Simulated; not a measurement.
Runs of the program on KNi2S2. The structure is tetragonal, space group I4/mmm (No. 139). Conventional cell: a = 3.791 Å, b = 3.791 Å, c = 12.829 Å, α = 90.00°, β = 90.00°, γ = 90.00°. Ni (site symmetry -4m2) has 4 S at 2.36 Å and 4 Ni at 2.68 Å as nearest neighbours. K (site symmetry 4/mmm) has 8 S at 3.23 Å as nearest neighbours. S (site symmetry 4mm) is surrounded by 4 Ni at 2.36 Å.

```tsv
task	level	cell	points for each segment of the path	gap on the mesh (eV)	pressure (GPa)	moment (μB)	relaxed volume (Å³/atom)	largest force (eV/Å)
relaxation of cell and atoms	LDA	relaxed	-	none	0.0	0.00	16.38	-
relaxation of cell and atoms	PBEsol+D3(BJ)	relaxed	-	none	0.0	0.00	(a)	-
band structure	PBEsol	as given	14	none	-7.4	2.43	-	(c)
relaxation of cell and atoms	PBEsol+D4	relaxed	-	-	0.0	0.00	(b)	-
band structure	LDA	as given	14	none	-10.6	2.17	-	1.85
```

Alike in all rows: potentials or basis built-in PAW; spin collinear, ferromagnetic start; k mesh 10 × 10 × 10; cutoff (eV) 420; smearing fermi-dirac 0.05 eV.

Task: Fill in the values left out.

Result: (a) 16.21; (b) 16.67; (c) 1.56.

Caveats: the PAW data sets come from PBE, with cores solved anew for the run's functional, which leaves a small shift of forces and pressure; the plane-wave basis is chosen anew once the cell has moved, so the energies of steps on either side of that aren't comparable (some runs); the starting moments weren't kept (some runs); forces of over 1 eV/Å show positions far from the minimum, so gaps and moduli don't describe the material at rest (some runs); the volume moved by -11 % from the deposited cell, more than functionals usually miss (some runs); the volume moved by -12 % from the deposited cell, more than functionals usually miss (some runs); pairwise dispersion overbinds metals, which lowers pressure and volume (some runs).

A gap of «none» marks a metal or a gap under the smearing width.

Runs at the PBE level aren't shown here.

Wall time of the runs with 5 atoms in the input: PBEsol band structure, 34 s; LDA band structure, 43 s; PBEsol+D4 cell relaxation, 59 s; PBEsol+D3(BJ) cell relaxation, 71 s; LDA cell relaxation, 2.5 min. They ran on 2 threads of AMD EPYC 9R45 (Zen 5) or Intel Xeon Platinum 8375C (Ice Lake). Launch command: `dft run input.yaml --threads 2 --pin off --max-ram 5632MiB --backend cpu --events-out ev --progress --plain --runs-dir out`. This isn't a like-for-like benchmark. The hosts were shared, so the times are rough. The program was a development build.
